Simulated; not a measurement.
A plane-wave DFT run (scalar-relativistic PAW potentials unless the input names others): input and command.

```yaml
crystal:
  lattice:
    - [1.7885177492, 1.032601204, 6.6286497997]
    - [-1.7885177492, 1.032601204, 6.6286497997]
    - [0.0, -2.0652024079, 6.6286497997]
  atoms:
    - { symbol: Na, position: [0.8335934956, 0.8335934956, 0.8335934956] }
    - { symbol: V, position: [0.002437629, 0.002437629, 0.002437629], spin: 1.94 }
    - { symbol: S, position: [0.6008353744, 0.6008353744, 0.6008353744] }
    - { symbol: S, position: [0.4031335009, 0.4031335009, 0.4031335009] }
kpoints:
  mp_grid: { grid: [8, 8, 8] }
hamiltonian:
  xc: lda
scf:
  occupations: { method: gaussian, width: 0.01 }
output:
  forces: true
  eigenvalues: true
  stress: true
magnetization:
  spin_polarized: true
accuracy: high
```

```bash
dft run input.yaml --threads 2 --pin off --max-ram 5120MiB --backend cpu --events-out ev --progress --plain --runs-dir out
```

Abridged log:
```
Pseudopotentials: kind: paw
Pseudopotential: Na, paw, valence charge 9, recommended cutoff 420 eV (normal)
Pseudopotential: V, paw, valence charge 13, recommended cutoff 420 eV (normal)
Pseudopotential: S, paw, valence charge 6, recommended cutoff 420 eV (normal)
Functional definition: SPW92
Crystal: 4 atoms, lattice volume = 73.452 Å³
Basis set: ecut = 420 eV, 1433 PW (Γ), FFT grids on a1−a3, a2−a3, a3
Bands: 22, of which v1, the nominal top of the filled ones, is band 17 counted from 1 (16 counted from 0)
Symmetry: 6 space group operations
Space group: R3m (ITA 160), of the structure as read, at distance tolerance 4.2e-5 Å
Magnetic group: BNS 160.65 (UNI 1295), of the structure as read, at distance tolerance 4.2e-5 Å
k-points: 65 of 512 (time reversal used)
Initial density: superposition of atomic densities (chi_scale 0.1, normalization cell, long waves kept (reshape's long-wave potential 0.19 eV rms))
Starting moments: Σ|m| = 1.94 μB on 1 of 4 sites
Initial wavefunctions: pseudopotential atomic-orbital guess
Functional: x = slater, c = lda
SCF iter   1: F=—  HF=-6070.812968 eV  |F-HF|=—  |Δ(HF+E_count)|=         —  Δρ=2.82e-2 (↑2.82e-2 ↓2.15e-2) dr2=2.19e0  dr2_m=8.32e-2  M=1.767 μB ∫|m|=1.824 μB  β_m=0.30  ethr=3.10e-3  ⟨swp⟩=5.6  Hψ=11716  notcnv=0
Mixer restart at iter 1: flushing history
spin=Collinear: Kerker preconditioning applied to the charge; magnetization (m = ρ↑ − ρ↓) channel mixes plain (no charge-response kernel on spin).
SCF iter   2: F=—  HF=-6070.318774 eV  |F-HF|=—  |Δ(HF+E_count)|=   4.94e-1  Δρ=1.81e-2 (↑1.81e-2 ↓1.61e-2) dr2=1.06e0  dr2_m=4.95e-2  M=2.000 μB ∫|m|=2.086 μB  β_m=0.50  ethr=3.10e-3  ⟨swp⟩=2.0  Hψ=4453  notcnv=0  defer=69
SCF iter   3: F=—  HF=-6070.118031 eV  |F-HF|=—  |Δ(HF+E_count)|=   2.01e-1  Δρ=6.84e-3 (↑6.84e-3 ↓6.06e-3) dr2=2.41e-1  dr2_m=3.12e-3  M=2.000 μB ∫|m|=2.151 μB  β_m=0.59  ethr=3.10e-3  ⟨swp⟩=2.0  Hψ=5001  notcnv=0  defer=69
SCF iter   4: F=—  HF=-6070.109874 eV  |F-HF|=—  |Δ(HF+E_count)|=   8.16e-3  Δρ=2.93e-3 (↑2.88e-3 ↓2.93e-3) dr2=4.88e-2  dr2_m=7.17e-4  M=2.000 μB ∫|m|=2.174 μB  β_m=0.80  ethr=7.09e-4  ⟨swp⟩=2.4  Hψ=4520  notcnv=0  defer=69
SCF iter   5: F=—  HF=-6070.090418 eV  |F-HF|=—  |Δ(HF+E_count)|=   1.95e-2  Δρ=1.87e-3 (↑1.87e-3 ↓1.13e-3) dr2=4.72e-3  dr2_m=7.96e-4  M=2.000 μB ∫|m|=2.176 μB  β_m=0.90  ethr=1.43e-4  ⟨swp⟩=2.1  Hψ=4652  notcnv=0  defer=68
SCF iter   6: F=—  HF=-6070.092369 eV  |F-HF|=—  |Δ(HF+E_count)|=   1.95e-3  Δρ=1.30e-3 (↑1.30e-3 ↓3.45e-4) dr2=2.75e-3  dr2_m=3.21e-4  M=2.000 μB ∫|m|=2.170 μB  β_m=0.95  ethr=1.39e-5  ⟨swp⟩=2.9  Hψ=5217  notcnv=0  defer=68
SCF iter   7: F=—  HF=-6070.092073 eV  |F-HF|=—  |Δ(HF+E_count)|=   2.96e-4  Δρ=5.08e-4 (↑2.73e-4 ↓5.08e-4) dr2=2.59e-4  dr2_m=6.00e-5  M=2.000 μB ∫|m|=2.172 μB  β_m=0.97  ethr=8.09e-6  ⟨swp⟩=2.2  Hψ=4434  notcnv=0  defer=68
SCF iter   8: F=—  HF=-6070.092104 eV  |F-HF|=—  |Δ(HF+E_count)|=   3.09e-5  Δρ=3.40e-4 (↑3.40e-4 ↓1.14e-4) dr2=1.07e-4  dr2_m=2.60e-5  M=2.000 μB ∫|m|=2.171 μB  β_m=0.90  ethr=7.63e-7  ⟨swp⟩=2.0  Hψ=5442  notcnv=0  defer=66
SCF iter   9: F=—  HF=-6070.092081 eV  |F-HF|=—  |Δ(HF+E_count)|=   2.27e-5  Δρ=7.21e-5 (↑7.21e-5 ↓4.95e-5) dr2=7.23e-6  dr2_m=1.91e-6  M=2.000 μB ∫|m|=2.171 μB  β_m=0.95  ethr=3.14e-7  ⟨swp⟩=2.0  Hψ=4941  notcnv=0  defer=65
SCF iter  10: F=—  HF=-6070.092082 eV  |F-HF|=—  |Δ(HF+E_count)|=   4.78e-7  Δρ=1.94e-5 (↑1.94e-5 ↓1.11e-5) dr2=1.34e-6  dr2_m=2.33e-8  M=2.000 μB ∫|m|=2.171 μB  β_m=0.97  ethr=2.13e-8  ⟨swp⟩=2.6  Hψ=3930  notcnv=0  defer=65
SCF iter  11: F=—  HF=-6070.092082 eV  |F-HF|=—  |Δ(HF+E_count)|=   1.37e-7  Δρ=3.75e-6 (↑3.75e-6 ↓3.41e-6) dr2=1.03e-7  dr2_m=4.48e-10  M=2.000 μB ∫|m|=2.171 μB  β_m=0.99  ethr=3.95e-9  ⟨swp⟩=2.5  Hψ=4092  notcnv=0  defer=65
SCF iter  12: F=-6070.092082 eV  HF=-6070.092082 eV  |F-HF|=2.13e-9  |Δ(HF+E_count)|=   8.68e-9  Δρ=1.05e-6 (↑1.05e-6 ↓9.39e-7) dr2=5.72e-9  dr2_m=2.07e-11  M=2.000 μB ∫|m|=2.171 μB  β_m=0.99  ethr=2.94e-10  ⟨swp⟩=4.6  Hψ=10073  notcnv=0
SCF iter  13: F=—  HF=-6070.092082 eV  |F-HF|=—  |Δ(HF+E_count)|=  1.46e-10  Δρ=5.58e-7 (↑5.58e-7 ↓3.22e-7) dr2=5.94e-10  dr2_m=1.98e-11  M=2.000 μB ∫|m|=2.171 μB  β_m=1.00  ethr=1.68e-11  ⟨swp⟩=2.0  Hψ=3731  notcnv=0
SCF iter  14: F=—  HF=-6070.092082 eV  |F-HF|=—  |Δ(HF+E_count)|=  4.82e-11  Δρ=2.12e-7 (↑2.12e-7 ↓1.27e-7) dr2=1.08e-10  dr2_m=2.07e-12  M=2.000 μB ∫|m|=2.171 μB  β_m=1.00  ethr=1.75e-12  ⟨swp⟩=2.0  Hψ=4817  notcnv=0
SCF iter  15: F=—  HF=-6070.092082 eV  |F-HF|=—  |Δ(HF+E_count)|=  5.46e-12  Δρ=1.01e-7 (↑1.01e-7 ↓5.04e-8) dr2=2.22e-11  dr2_m=6.39e-13  M=2.000 μB ∫|m|=2.171 μB  β_m=1.00  ethr=1.00e-12  ⟨swp⟩=1.0  Hψ=2860  notcnv=0
SCF iter  16: F=-6070.092082 eV  HF=-6070.092082 eV  |F-HF|=0.00e0  |Δ(HF+E_count)|=  1.82e-12  Δρ=2.00e-8 (↑2.00e-8 ↓1.31e-8) dr2=6.87e-13  dr2_m=3.46e-14  M=2.000 μB ∫|m|=2.171 μB  ethr=1.00e-12  ⟨swp⟩=2.0  Hψ=8329  notcnv=0
SCF 1 converged in 16 iterations: F = -6070.092082 eV  dr2 = 6.87e-13
SCF converged after 16 iterations
Magnetization: 2.0000 μB (18.0000 up, 16.0000 down)
Absolute magnetization: 2.1709 μB (∫|ρ↑−ρ↓|, with the PAW one-centre terms)
Spin contamination: 0.0301 ħ² per cell (⟨S²⟩ above its minimum at these occupations)
Per-site moments (μB) at R_I (Å): [(0.00362396, 1.16640403), (1.69872759, 1.01541242), (-0.02869717, 1.01947752), (-0.02385902, 1.01541242)]
Free energy (F): -6070.092082 eV
Harris-Foulkes:  -6070.092082 eV  (|F-HF|=0.00e0)
Internal energy: -6070.091656 eV  (E = F + TS)
E sigma→0 (E₀):  -6070.091869 eV
Entropy (-TS):   -0.000425 eV (-0.106 meV/atom)
Fermi energy:    7.690489 eV
--- Forces (eV/Å), atoms counted from 1 ---
  atom   1  Na     0.00000000     0.00000000     0.00622213
  atom   2  V      0.00000000     0.00000000    -0.04098338
  atom   3  S      0.00000000     0.00000000     0.55213874
  atom   4  S      0.00000000     0.00000000    -0.51737913
--- Stress (GPa, compression-positive) ---
       -6.569765       0.000000       0.000000
        0.000000      -6.569765       0.000000
        0.000000       0.000000      -5.619182
  P = ⅓ Tr σ = -6.2529 GPa (-62.529 kbar)
```

Apart from outputs, empty bands and the relaxation, which only the reference makes, the input differs from a reference run on usual settings in kpoints.mp_grid.grid: [12, 12, 12] → [8, 8, 8]; accuracy: not typed → "high"; hamiltonian.xc: "r2scan" → "lda"; basis.ecutwfc: 500 → not typed. The reference, at the same geometry, ended its own course with pressure -0.02 GPa, largest force 0.015 eV/Å, gap on the mesh 0.25 eV. This run converged in 16 SCF iterations with a total energy on another zero, pressure -6.25 GPa, largest force 0.552 eV/Å, no gap on the mesh. Its k mesh is looser than usual. The Hamiltonian differs as well, so the change in the result can't be put down to that alone.

Moments start parallel, and another magnetic order may lie lower. No Hubbard U is used, which oxides and halides of open 3d shells often need for their gap.

Time: 46 s on 2 threads of AMD EPYC (Zen 3) (shared host), peak memory 0.53 GiB.